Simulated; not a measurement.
Computed with DFT PBE+D3(BJ), scalar-relativistic, plane waves, PAW. All cells share a 420 eV cutoff and Γ-centred k meshes spaced at most about 0.3 Å⁻¹ (about 0.25 or finer for metals, 2π included). No spin polarisation.

All energies are static (0 K, no zero-point motion).

Compare these two cells of SbAs, each relaxed at this level.

A.

```yaml
crystal:
  lattice:
    - [2.02956, 1.17177, 3.50443]
    - [-2.02956, 1.17177, 3.50443]
    - [0.00000, -2.34354, 3.50443]
  atoms:
    - { symbol: Sb, position: [0.23402, 0.23402, 0.23402] }
    - { symbol: As, position: [0.76597, 0.76597, 0.76597] }
```

B.

```yaml
crystal:
  lattice:
    - [3.82134, 0.00000, 0.00000]
    - [-1.91067, 3.30938, 0.00000]
    - [0.00000, 0.00000, 10.76462]
  atoms:
    - { symbol: Sb, position: [0.33333, 0.66667, 0.00415] }
    - { symbol: Sb, position: [0.66667, 0.33333, 0.50415] }
    - { symbol: As, position: [0.66667, 0.33333, 0.14561] }
    - { symbol: As, position: [0.33333, 0.66667, 0.64562] }
```

**Question.** Which is lower in energy, and by how much?

**Answer.** A is lower, by 192 meV/atom. A has space group R3m (No. 160), 25.0 Å³/atom and no gap on its mesh; B has space group P6_3mc (No. 186), 34.0 Å³/atom and a gap of 0.21 eV. Counting As atoms around Sb (those within 1.25 times the shortest such distance or 1.15 times the sum of covalent radii; a plus sign parts nearer from farther groups), A has Sb 3+3 and B has Sb 3. In A, Sb has 3 As at 2.74 Å and 3 As at 3.14 Å; As has 3 Sb at 2.74 Å and 3 Sb at 3.14 Å. In B, Sb has 3 As at 2.68 Å; around As lie 3 Sb at 2.68 Å. Origin: A, reached from a Materials Project cell; B, invented.

These runs have no spin–orbit coupling, which can matter for Sb. Kohn–Sham gaps at this level usually fall short of measured ones. The missing spin–orbit coupling can work the other way here. The zero gap of R3m may come from the functional, which often closes small gaps. Cells relaxed within their symmetry can be saddle points.
